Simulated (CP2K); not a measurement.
Crystal: TiAu.

```
Au Ti
1.0
     2.98648    0.00000    0.00000
    -1.49324    2.58636    0.00000
     0.00000    0.00000    4.55402
Au Ti
1 1
Cartesian
  0.0000 1.7242 2.2770
  0.0000 0.0000 0.0000
```

Measurements of this composition are mostly on another form, of space group No. 51.

```yaml
Program: CP2K 2026.2
Task: single point
Functional: PBEsol
Potentials_or_basis: POTENTIAL_UZH Au GTH-PBE-q11, Ti GTH-PBE-q12; TZVP-MOLOPT-PBE-GTH basis
Density_cutoff: 6803 eV
k_mesh: 10 × 10 × 6
Occupations: fermi-dirac, width 0.05 eV
Spin: no spin polarisation
```

On this cell: pressure -4.7 GPa; largest force under 0.003 eV/Å; band gap on the k mesh none (metal or under the smearing width).

The same run follows on a disturbed copy (atoms moved at random, drawn with an rms of 0.05 Å):

```
Au Ti
1.0
     2.98648    0.00000    0.00000
    -1.49324    2.58636    0.00000
     0.00000    0.00000    4.55402
Au Ti
1 1
Direct
  0.32064 0.65722 0.50385
  0.01452 0.01342 0.99395
```

Task: What does the disturbed cell give?

Result: The energy (extrapolated to zero smearing) moves by +6.3 meV/atom; pressure -4.5 GPa; largest force 0.311 eV/Å; band gap on the k mesh none (metal or under the smearing width).

Forces on the atoms (eV/Å):
```
Au   0.096  0.135 -0.258
Ti  -0.096 -0.136  0.263
```

Stress tensor (GPa, compression positive):
```
-5.50 -0.68 -0.07
-0.68 -3.87 -0.13
-0.07 -0.13 -4.04
```

Caveats: the potentials were made for another functional, which shifts forces and pressure; the basis of atomic orbitals isn't converged, which shifts pressures, moduli and gaps.

Of two timed runs behind this (PBEsol single point; inputs of 2 atoms), the shorter needed 1.9 min of wall time and the longer 2.4 min, on one thread of Arm Neoverse V2. Launch command: `OMP_NUM_THREADS=1 cp2k.psmp -i tiau_scf.inp -o tiau_scf.out`. The hosts were shared with other jobs, which can slow a run.
